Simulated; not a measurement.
# Ti3AlC: tests of the settings

Aim, for Ti3AlC: see how the occupation rule and width moves the results.

Method: DFT PBE, scalar-relativistic, plane waves, PAW.

3 further runs of the same task are left out: 3 for a known fault of the program.

### 1 The system as given

The structure is cubic, space group Pm-3m (No. 221). The conventional cell has a = 4.170 Å, b = 4.170 Å, c = 4.170 Å, α = 90.00°, β = 90.00°, γ = 90.00°. Around Ti (site symmetry 4/mmm) lie 2 C at 2.08 Å. Al (site symmetry m-3m) is surrounded by 12 Ti at 2.95 Å. Around C (site symmetry m-3m) lie 6 Ti at 2.08 Å.

Structure file:

```cif
data_structure
_symmetry_space_group_name_H-M 'Pm-3m'
_symmetry_Int_Tables_number 221
_cell_length_a 4.1699
_cell_length_b 4.1699
_cell_length_c 4.1699
_cell_angle_alpha 90.000
_cell_angle_beta 90.000
_cell_angle_gamma 90.000
_cell_volume 72.51
loop_
_atom_site_label
_atom_site_type_symbol
_atom_site_symmetry_multiplicity
_atom_site_Wyckoff_symbol
_atom_site_fract_x
_atom_site_fract_y
_atom_site_fract_z
_atom_site_occupancy
Ti1 Ti 3 c 0.50000 0.50000 0.00000 1
Al1 Al 1 a 0.00000 0.00000 0.00000 1
C1 C 1 b 0.50000 0.50000 0.50000 1
```

Source of the structure: the Materials Project (structure only). It is taken as it stands there.

### 2 The base input

Input file input.yaml:

```yaml
crystal:
  lattice:
    - [4.16993733, 0.0, 0.0]
    - [0.0, 4.16993733, 0.0]
    - [0.0, 0.0, 4.16993733]
  atoms:
    - { symbol: Ti, position: [0.5, 0.5, 0.0] }
    - { symbol: Ti, position: [0.5, 0.0, 0.5] }
    - { symbol: Ti, position: [0.0, 0.5, 0.5] }
    - { symbol: Al, position: [0.0, 0.0, 0.0] }
    - { symbol: C, position: [0.5, 0.5, 0.5] }
basis:
  ecutwfc: 420
kpoints:
  mp_grid: { grid: [8, 8, 8] }
hamiltonian:
  xc: pbe
scf:
  occupations: { method: gaussian, width: 0.1 }
output:
  forces: true
  stress: true
  eigenvalues: true
  populations: true
```

Its results, from an earlier run: -1658.0928 eV/atom at zero smearing, pressure 1.00 GPa, largest force 0.000 eV/Å, no gap on the mesh, in 6 SCF cycles and 5.2 s.

### 3 Occupation rule and width: Gaussian 0.02 eV

input.yaml: that of step 2 with these lines changed.

```diff
@@ -18,3 +18,3 @@
 scf:
-  occupations: { method: gaussian, width: 0.1 }
+  occupations: { method: gaussian, width: 0.02 }
 output:
@@ -23,2 +23 @@
   eigenvalues: true
-  populations: true
```

The run is started by

```sh
$ dft run input.yaml --threads 1 --pin off --max-ram 2560MiB --backend cpu --events-out ev --progress --plain --runs-dir out
```

The program printed, shortened:

```text
Warning: RAYON_NUM_THREADS=1 ignored (pool sized by the plan → 1); use --threads N
[...]
Pseudopotentials: kind: paw
Pseudopotential: Ti, paw, valence charge 12, recommended cutoff 420 eV (normal), Ti.paw
Pseudopotential: Al, paw, valence charge 3, recommended cutoff 420 eV (normal), Al.paw
Pseudopotential: C, paw, valence charge 4, recommended cutoff 420 eV (normal), C.paw
Functional definition: PBE
[...]
Crystal: 5 atoms, lattice volume = 72.508 Å³
Basis set: ecut = 420 eV, 1365 PW (Γ), exchange–correlation on 60×60×60 points (8 copies of the dense FFT grid, shifted against one another)
Bands: 27, of which v1, the nominal top of the filled ones, is band 22 counted from 1 (21 counted from 0)
Symmetry: 48 space group operations
Space group: Pm-3m (ITA 221), of the structure as read, at distance tolerance 4.2e-5 Å
k-points: 35 of 512
[...]
SCF iter   1: F=—  HF=-8290.475429 eV  |F-HF|=—  |Δ(HF+E_count)|=         —  Δρ=6.59e-3  dr2=4.90e-2  ethr=1.77e-3  ⟨swp⟩=5.5  Hψ=4091  notcnv=0
[...]
SCF iter   6: F=-8290.463631 eV  HF=-8290.463631 eV  |F-HF|=3.23e-9  |Δ(HF+E_count)|=   2.44e-8  Δρ=8.14e-6  dr2=3.64e-8  ethr=2.33e-10  ⟨swp⟩=7.5  Hψ=3726  notcnv=0
[...]
SCF converged after 6 iterations
Free energy (F): -8290.463631 eV
[...]
E sigma→0 (E₀):  -8290.463278 eV
Entropy (-TS):   -0.000708 eV (-0.142 meV/atom)
Fermi energy:    12.402274 eV
[...]
--- Forces (eV/Å), atoms counted from 1 ---
  atom   1  Ti    -0.00000000    -0.00000000     0.00000000
  atom   2  Ti    -0.00000000    -0.00000000     0.00000000
  atom   3  Ti     0.00000000    -0.00000000    -0.00000000
  atom   4  Al    -0.00000000     0.00000000     0.00000000
  atom   5  C      0.00000000     0.00000000    -0.00000000
[...]
--- Stress (GPa, compression-positive) ---
        0.973415       0.000000       0.000000
        0.000000       0.973415       0.000000
        0.000000       0.000000       0.973415
  P = ⅓ Tr σ = 0.9734 GPa (9.734 kbar)
--- Band table (eV; the first three rows and the last of 35) ---
  k-point 0: bands = ["-44.5412", "-44.4301", "-44.4301", "-20.9888", "-20.9888", "-20.9888", "-20.7366", "-20.7366", "-20.7366", "-20.5623", "-20.5623", "-20.5623", "0.5349", "5.4396", "10.4585", "10.4585", "10.4585", "10.5946", "10.5946", "10.8800", "10.8800", "10.8800", "13.7618", [...]
[...]
```

Run time: 3.2 s. Hardware: 1 thread of Intel Xeon at 2.70GHz, shared host; peak memory 0.39 GiB.

Result: -1658.0927 eV/atom at zero smearing, pressure 0.97 GPa and no gap on the mesh.

### 4 Occupation rule and width set to Fermi–Dirac 0.3 eV

input.yaml: that of step 3 with these lines changed.

```diff
@@ -18,3 +18,3 @@
 scf:
-  occupations: { method: gaussian, width: 0.02 }
+  occupations: { method: fermi_dirac, width: 0.3 }
 output:
```

The run is started by

```sh
$ dft run input.yaml --threads 1 --pin off --max-ram 2560MiB --backend cpu --events-out ev --progress --plain --runs-dir out
```

The program printed, shortened:

```text
Warning: RAYON_NUM_THREADS=1 ignored (pool sized by the plan → 1); use --threads N
band count auto-derived: 31 (N_el = 43.0; filled up to band 22; 27 by the electrons, moments and atoms)
[...]
[... 5 set-up lines as earlier in the session ...]
[...]
Crystal: 5 atoms, lattice volume = 72.508 Å³
Basis set: ecut = 420 eV, 1365 PW (Γ), exchange–correlation on 60×60×60 points (8 copies of the dense FFT grid, shifted against one another)
Bands: 31, of which v1, the nominal top of the filled ones, is band 22 counted from 1 (21 counted from 0)
[... 1 set-up line as earlier in the session ...]
[...]
SCF iter   6: F=-8290.978096 eV  HF=-8290.978096 eV  |F-HF|=1.68e-8  |Δ(HF+E_count)|=   1.85e-7  Δρ=8.01e-6  dr2=3.24e-8  ethr=2.33e-10  ⟨swp⟩=5.7  Hψ=4114  notcnv=0
[...]
SCF converged after 6 iterations
Free energy (F): -8290.978096 eV
[...]
E sigma→0 (E₀):  -8290.438805 eV
Entropy (-TS):   -1.078582 eV (-215.716 meV/atom)
Fermi energy:    12.293671 eV
[...]
--- Forces (eV/Å), atoms counted from 1 ---
  atom   1  Ti     0.00000000    -0.00000000     0.00000000
  atom   2  Ti     0.00000000    -0.00000000    -0.00000000
  atom   3  Ti     0.00000000     0.00000000     0.00000000
  atom   4  Al    -0.00000000    -0.00000000     0.00000000
  atom   5  C      0.00000000    -0.00000000    -0.00000000
[...]
--- Stress (GPa, compression-positive) ---
        2.702320       0.000000       0.000000
        0.000000       2.702320       0.000000
        0.000000       0.000000       2.702320
  P = ⅓ Tr σ = 2.7023 GPa (27.023 kbar)
--- Band table (eV; the first three rows and the last of 35) ---
[...]
```

Wall time 4.3 s (1 thread of Intel Xeon at 2.70GHz, shared host); peak memory 0.39 GiB.

This run gives -1658.0878 eV/atom at zero smearing, pressure 2.70 GPa and no gap on the mesh.

### 5 Occupation rule and width: Fermi–Dirac 0.5 eV

input.yaml: that of step 4 with these lines changed.

```diff
@@ -18,3 +18,3 @@
 scf:
-  occupations: { method: fermi_dirac, width: 0.3 }
+  occupations: { method: fermi_dirac, width: 0.5 }
 output:
```

The run is started by

```sh
$ dft run input.yaml --threads 1 --pin off --max-ram 2560MiB --backend cpu --events-out ev --progress --plain --runs-dir out
```

The program printed, shortened:

```text
Warning: RAYON_NUM_THREADS=1 ignored (pool sized by the plan → 1); use --threads N
band count auto-derived: 35 (N_el = 43.0; filled up to band 22; 27 by the electrons, moments and atoms)
[...]
[... 5 set-up lines as earlier in the session ...]
[...]
Crystal: 5 atoms, lattice volume = 72.508 Å³
Basis set: ecut = 420 eV, 1365 PW (Γ), exchange–correlation on 60×60×60 points (8 copies of the dense FFT grid, shifted against one another)
Bands: 35, of which v1, the nominal top of the filled ones, is band 22 counted from 1 (21 counted from 0)
[... 1 set-up line as earlier in the session ...]
[...]
SCF iter   6: F=-8291.961802 eV  HF=-8291.961802 eV  |F-HF|=3.59e-8  |Δ(HF+E_count)|=   1.74e-7  Δρ=6.03e-6  dr2=4.31e-8  ethr=2.33e-10  ⟨swp⟩=5.8  Hψ=4559  notcnv=0
[...]
SCF converged after 6 iterations
Free energy (F): -8291.961802 eV
[...]
E sigma→0 (E₀):  -8290.397236 eV
Entropy (-TS):   -3.129133 eV (-625.827 meV/atom)
Fermi energy:    12.248812 eV
[...]
--- Forces (eV/Å), atoms counted from 1 ---
  atom   1  Ti     0.00000000     0.00000000     0.00000000
  atom   2  Ti     0.00000000    -0.00000000    -0.00000000
  atom   3  Ti     0.00000000    -0.00000000    -0.00000000
  atom   4  Al    -0.00000000     0.00000000     0.00000000
  atom   5  C      0.00000000    -0.00000000    -0.00000000
[...]
--- Stress (GPa, compression-positive) ---
        5.465196       0.000000       0.000000
        0.000000       5.465196       0.000000
        0.000000       0.000000       5.465196
  P = ⅓ Tr σ = 5.4652 GPa (54.652 kbar)
--- Band table (eV; the first three rows and the last of 35) ---
[...]
```

It took 3.6 s on 1 thread of Intel Xeon at 2.70GHz, shared host; peak memory 0.4 GiB.

Read-out: -1658.0794 eV/atom at zero smearing, pressure 5.47 GPa and no gap on the mesh.

### 6 Occupation rule and width: Methfessel–Paxton 0.01 eV

input.yaml: that of step 5 with these lines changed.

```diff
@@ -18,3 +18,3 @@
 scf:
-  occupations: { method: fermi_dirac, width: 0.5 }
+  occupations: { method: methfessel_paxton, width: 0.01 }
 output:
```

The run is started by

```sh
$ dft run input.yaml --threads 1 --pin off --max-ram 2560MiB --backend cpu --events-out ev --progress --plain --runs-dir out
```

The program printed, shortened:

```text
Warning: RAYON_NUM_THREADS=1 ignored (pool sized by the plan → 1); use --threads N
[...]
[... 5 set-up lines as earlier in the session ...]
[...]
Crystal: 5 atoms, lattice volume = 72.508 Å³
Basis set: ecut = 420 eV, 1365 PW (Γ), exchange–correlation on 60×60×60 points (8 copies of the dense FFT grid, shifted against one another)
Bands: 27, of which v1, the nominal top of the filled ones, is band 22 counted from 1 (21 counted from 0)
[... 2 set-up lines as earlier in the session ...]
k-points: 35 of 512
[...]
SCF converged after 6 iterations
Stability not checked: this state was not tested for a lower state beside it, because cold or Methfessel-Paxton smearing, or corrected tetrahedra, fill the levels in a way that the test cannot read (fill_not_monotonic; see scf.lower_state_search)
Free energy (F): -8290.463319 eV
[...]
E sigma→0 (E₀):  -8290.463318 eV
Entropy (-TS):   -0.000004 eV (-0.001 meV/atom)
Fermi energy:    12.396340 eV
[...]
--- Forces (eV/Å), atoms counted from 1 ---
  atom   1  Ti     0.00000000     0.00000000     0.00000000
  atom   2  Ti     0.00000000    -0.00000000     0.00000000
  atom   3  Ti     0.00000000     0.00000000     0.00000000
  atom   4  Al    -0.00000000    -0.00000000    -0.00000000
  atom   5  C      0.00000000    -0.00000000     0.00000000
[...]
--- Stress (GPa, compression-positive) ---
        0.970873       0.000000       0.000000
        0.000000       0.970873       0.000000
        0.000000       0.000000       0.970873
  P = ⅓ Tr σ = 0.9709 GPa (9.709 kbar)
--- Band table (eV; the first three rows and the last of 35) ---
[... band rows left out ...]
[...]
```

Run time: 3.9 s. Hardware: 1 thread of Intel Xeon at 2.70GHz, shared host; peak memory 0.39 GiB.

This run gives -1658.0927 eV/atom at zero smearing, pressure 0.97 GPa and no gap on the mesh.

### 7 Occupation rule and width set to Methfessel–Paxton 0.05 eV

input.yaml: that of step 6 with these lines changed.

```diff
@@ -18,3 +18,3 @@
 scf:
-  occupations: { method: methfessel_paxton, width: 0.01 }
+  occupations: { method: methfessel_paxton, width: 0.05 }
 output:
```

The run is started by

```sh
$ dft run input.yaml --threads 1 --pin off --max-ram 2560MiB --backend cpu --events-out ev --progress --plain --runs-dir out
```

The program printed, shortened:

```text
[...]
SCF converged after 6 iterations
Stability not checked: this state was not tested for a lower state beside it, because cold or Methfessel-Paxton smearing, or corrected tetrahedra, fill the levels in a way that the test cannot read (fill_not_monotonic; see scf.lower_state_search)
Free energy (F): -8290.463303 eV
[...]
E sigma→0 (E₀):  -8290.463173 eV
Entropy (-TS):   -0.000519 eV (-0.104 meV/atom)
Fermi energy:    12.401747 eV
[...]
--- Forces (eV/Å), atoms counted from 1 ---
  atom   1  Ti     0.00000000    -0.00000000     0.00000000
  atom   2  Ti    -0.00000000    -0.00000000    -0.00000000
  atom   3  Ti     0.00000000     0.00000000     0.00000000
  atom   4  Al    -0.00000000     0.00000000     0.00000000
  atom   5  C      0.00000000    -0.00000000     0.00000000
[...]
--- Stress (GPa, compression-positive) ---
        0.976697       0.000000       0.000000
       -0.000000       0.976697       0.000000
        0.000000       0.000000       0.976697
  P = ⅓ Tr σ = 0.9767 GPa (9.767 kbar)
--- Band table (eV; the first three rows and the last of 35) ---
  k-point 0: bands = ["-44.5413", "-44.4302", "-44.4302", "-20.9887", "-20.9887", "-20.9887", "-20.7374", "-20.7374", "-20.7374", "-20.5619", "-20.5619", "-20.5619", "0.5365", "5.4392", "10.4597", "10.4597", "10.4597", "10.5938", "10.5938", "10.8804", "10.8804", "10.8804", "13.7612", [...]
[...]
```

Run time: 3.4 s. Hardware: 1 thread of Intel Xeon at 2.70GHz, shared host; peak memory 0.39 GiB.

Read-out: -1658.0926 eV/atom at zero smearing, pressure 0.98 GPa and no gap on the mesh.

### 8 Occupation rule and width set to Methfessel–Paxton 0.2 eV

input.yaml: that of step 7 with these lines changed.

```diff
@@ -18,3 +18,3 @@
 scf:
-  occupations: { method: methfessel_paxton, width: 0.05 }
+  occupations: { method: methfessel_paxton, width: 0.2 }
 output:
```

The run is started by

```sh
$ dft run input.yaml --threads 1 --pin off --max-ram 2560MiB --backend cpu --events-out ev --progress --plain --runs-dir out
```

The program printed, shortened:

```text
Warning: RAYON_NUM_THREADS=1 ignored (pool sized by the plan → 1); use --threads N
[...]
[... 5 set-up lines as earlier in the session ...]
[...]
Crystal: 5 atoms, lattice volume = 72.508 Å³
Basis set: ecut = 420 eV, 1365 PW (Γ), exchange–correlation on 60×60×60 points (8 copies of the dense FFT grid, shifted against one another)
Bands: 27, of which v1, the nominal top of the filled ones, is band 22 counted from 1 (21 counted from 0)
[... 2 set-up lines as earlier in the session ...]
k-points: 35 of 512
[...]
SCF converged after 6 iterations
Stability not checked: this state was not tested for a lower state beside it, because cold or Methfessel-Paxton smearing, or corrected tetrahedra, fill the levels in a way that the test cannot read (fill_not_monotonic; see scf.lower_state_search)
Free energy (F): -8290.464145 eV
[...]
E sigma→0 (E₀):  -8290.464670 eV
Entropy (-TS):   0.002102 eV (0.420 meV/atom)
Fermi energy:    12.392497 eV
[...]
--- Forces (eV/Å), atoms counted from 1 ---
  atom   1  Ti     0.00000000    -0.00000000    -0.00000000
  atom   2  Ti     0.00000000    -0.00000000     0.00000000
  atom   3  Ti     0.00000000    -0.00000000    -0.00000000
  atom   4  Al    -0.00000000     0.00000000     0.00000000
  atom   5  C      0.00000000    -0.00000000     0.00000000
[...]
--- Stress (GPa, compression-positive) ---
        0.966437      -0.000000       0.000000
        0.000000       0.966437       0.000000
        0.000000       0.000000       0.966437
  P = ⅓ Tr σ = 0.9664 GPa (9.664 kbar)
--- Band table (eV; the first three rows and the last of 35) ---
[... band rows left out ...]
[...]
```

Wall time 3.4 s (1 thread of Intel Xeon at 2.70GHz, shared host); peak memory 0.38 GiB.

Read-out: -1658.0929 eV/atom at zero smearing, pressure 0.97 GPa and no gap on the mesh.

### 9 Occupation rule and width: Methfessel–Paxton 0.3 eV

input.yaml: that of step 8 with these lines changed.

```diff
@@ -18,3 +18,3 @@
 scf:
-  occupations: { method: methfessel_paxton, width: 0.2 }
+  occupations: { method: methfessel_paxton, width: 0.3 }
 output:
```

The run is started by

```sh
$ dft run input.yaml --threads 1 --pin off --max-ram 2560MiB --backend cpu --events-out ev --progress --plain --runs-dir out
```

The program printed, shortened:

```text
Warning: RAYON_NUM_THREADS=1 ignored (pool sized by the plan → 1); use --threads N
[...]
[... 5 set-up lines as earlier in the session ...]
[...]
Crystal: 5 atoms, lattice volume = 72.508 Å³
Basis set: ecut = 420 eV, 1365 PW (Γ), exchange–correlation on 60×60×60 points (8 copies of the dense FFT grid, shifted against one another)
Bands: 27, of which v1, the nominal top of the filled ones, is band 22 counted from 1 (21 counted from 0)
[... 2 set-up lines as earlier in the session ...]
k-points: 35 of 512
[...]
SCF converged after 6 iterations
Stability not checked: this state was not tested for a lower state beside it, because cold or Methfessel-Paxton smearing, or corrected tetrahedra, fill the levels in a way that the test cannot read (fill_not_monotonic; see scf.lower_state_search)
Free energy (F): -8290.460900 eV
[...]
E sigma→0 (E₀):  -8290.465315 eV
Entropy (-TS):   0.017663 eV (3.533 meV/atom)
Fermi energy:    12.397038 eV
[...]
--- Forces (eV/Å), atoms counted from 1 ---
  atom   1  Ti     0.00000000     0.00000000     0.00000000
  atom   2  Ti    -0.00000000    -0.00000000    -0.00000000
  atom   3  Ti     0.00000000     0.00000000     0.00000000
  atom   4  Al    -0.00000000     0.00000000     0.00000000
  atom   5  C      0.00000000    -0.00000000     0.00000000
[...]
--- Stress (GPa, compression-positive) ---
        0.930842       0.000000       0.000000
        0.000000       0.930842       0.000000
        0.000000       0.000000       0.930842
  P = ⅓ Tr σ = 0.9308 GPa (9.308 kbar)
--- Band table (eV; the first three rows and the last of 35) ---
[... band rows left out ...]
[...]
```

Run time: 4 s. Hardware: 1 thread of Intel Xeon at 2.70GHz, shared host; peak memory 0.38 GiB.

This run gives -1658.0931 eV/atom at zero smearing, pressure 0.93 GPa and no gap on the mesh.

### 10 Occupation rule and width: Methfessel–Paxton 0.5 eV

input.yaml: that of step 9 with these lines changed.

```diff
@@ -18,3 +18,3 @@
 scf:
-  occupations: { method: methfessel_paxton, width: 0.3 }
+  occupations: { method: methfessel_paxton, width: 0.5 }
 output:
```

The run is started by

```sh
$ dft run input.yaml --threads 1 --pin off --max-ram 2560MiB --backend cpu --events-out ev --progress --plain --runs-dir out
```

The program printed, shortened:

```text
[...]
SCF converged after 6 iterations
Stability not checked: this state was not tested for a lower state beside it, because cold or Methfessel-Paxton smearing, or corrected tetrahedra, fill the levels in a way that the test cannot read (fill_not_monotonic; see scf.lower_state_search)
Free energy (F): -8290.442044 eV
[...]
E sigma→0 (E₀):  -8290.454750 eV
Entropy (-TS):   0.050823 eV (10.165 meV/atom)
Fermi energy:    12.399568 eV
[...]
--- Forces (eV/Å), atoms counted from 1 ---
  atom   1  Ti     0.00000000    -0.00000000    -0.00000000
  atom   2  Ti     0.00000000    -0.00000000     0.00000000
  atom   3  Ti     0.00000000    -0.00000000    -0.00000000
  atom   4  Al    -0.00000000     0.00000000    -0.00000000
  atom   5  C      0.00000000    -0.00000000    -0.00000000
[...]
--- Stress (GPa, compression-positive) ---
        0.888157       0.000000       0.000000
        0.000000       0.888157       0.000000
        0.000000       0.000000       0.888157
  P = ⅓ Tr σ = 0.8882 GPa (8.882 kbar)
--- Band table (eV; the first three rows and the last of 35) ---
[...]
```

Run time: 3.4 s. Hardware: 1 thread of Intel Xeon at 2.70GHz, shared host; peak memory 0.39 GiB.

Read-out: -1658.0909 eV/atom at zero smearing, pressure 0.89 GPa and no gap on the mesh.

### 11 Occupation rule and width: cold 0.01 eV

input.yaml: that of step 10 with these lines changed.

```diff
@@ -18,3 +18,3 @@
 scf:
-  occupations: { method: methfessel_paxton, width: 0.5 }
+  occupations: { method: cold, width: 0.01 }
 output:
```

The run is started by

```sh
$ dft run input.yaml --threads 1 --pin off --max-ram 2560MiB --backend cpu --events-out ev --progress --plain --runs-dir out
```

The program printed, shortened:

```text
[...]
SCF converged after 6 iterations
Stability not checked: this state was not tested for a lower state beside it, because cold or Methfessel-Paxton smearing, or corrected tetrahedra, fill the levels in a way that the test cannot read (fill_not_monotonic; see scf.lower_state_search)
Free energy (F): -8290.463280 eV
[...]
E sigma→0 (E₀):  -8290.463305 eV
Entropy (-TS):   0.000075 eV (0.015 meV/atom)
Fermi energy:    12.396831 eV
[...]
--- Forces (eV/Å), atoms counted from 1 ---
  atom   1  Ti     0.00000000    -0.00000000     0.00000000
  atom   2  Ti     0.00000000    -0.00000000    -0.00000000
  atom   3  Ti     0.00000000    -0.00000000    -0.00000000
  atom   4  Al    -0.00000000     0.00000000    -0.00000000
  atom   5  C      0.00000000    -0.00000000     0.00000000
[...]
--- Stress (GPa, compression-positive) ---
        0.970786       0.000000       0.000000
        0.000000       0.970786       0.000000
        0.000000       0.000000       0.970786
  P = ⅓ Tr σ = 0.9708 GPa (9.708 kbar)
--- Band table (eV; the first three rows and the last of 35) ---
  k-point 0: bands = ["-44.5410", "-44.4298", "-44.4298", "-20.9887", "-20.9887", "-20.9887", "-20.7361", "-20.7361", "-20.7361", "-20.5623", "-20.5623", "-20.5623", "0.5344", "5.4398", "10.4581", "10.4581", "10.4581", "10.5949", "10.5949", "10.8800", "10.8800", "10.8800", "13.7622", [...]
[...]
```

It took 3.6 s on 1 thread of Intel Xeon at 2.70GHz, shared host; peak memory 0.39 GiB.

Read-out: -1658.0927 eV/atom at zero smearing, pressure 0.97 GPa and no gap on the mesh.

(Part 1 of 2 ends here.)
